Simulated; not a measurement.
Debugging a calculation of NbAs2

The input below was meant for crystalline NbAs2, with r2SCAN, plane waves and PAW.

```yaml
crystal:
  lattice:
    - [4.684, -1.698, 0.0]
    - [4.684, 1.698, 0.0]
    - [-3.83093, 0.0, 6.79326]
  atoms:
    - { symbol: Nb, position: [0.1574, 0.1574, 0.1965] }
    - { symbol: Nb, position: [0.8426, 0.8426, 0.8035] }
    - { symbol: As, position: [0.4059, 0.4059, 0.1084] }
    - { symbol: As, position: [0.5941, 0.5941, 0.8916] }
    - { symbol: As, position: [0.86, 0.86, 0.472] }
    - { symbol: As, position: [0.14, 0.14, 0.528] }
basis:
  ecutwfc: 500
kpoints:
  mp_grid: { grid: [12, 12, 6] }
hamiltonian:
  xc: r2scan
scf:
  occupations: { method: gaussian, width: 0.1 }
  n_extra_bands: 0
output:
  forces: true
  stress: true
  eigenvalues: true
```

Command:

```bash
dft run input.yaml --threads 1 --pin off --max-ram 2560MiB --backend cpu --events-out ev --progress --plain --runs-dir out
```

The program printed:

```text
Error: inconsistent input (scf.n_extra_bands, scf.occupations.method): n_bands = 43 leaves no empty band above the 43 bands per channel that the deck's 86 electrons occupy, and the occupations search for the Fermi level (a smearing at a finite width, or tetrahedra): a level found among occupied bands alone can fill a metal as an insulator …
```

Task: Why did this happen?

Result: The fault is no empty bands beside a smearing. A smearing spreads electrons over states above the Fermi level, and these must be among the bands solved. The cure is more bands.

The change to the input:

```diff
 scf:
-  n_extra_bands: 0
```

The mended run converges, with a pressure of 1.25 GPa, a largest force of 0.171 eV/Å, no gap.

The mended run took 5.4 min on 1 thread of AMD EPYC (Zen 3) (shared host), peak memory 1.5 GiB.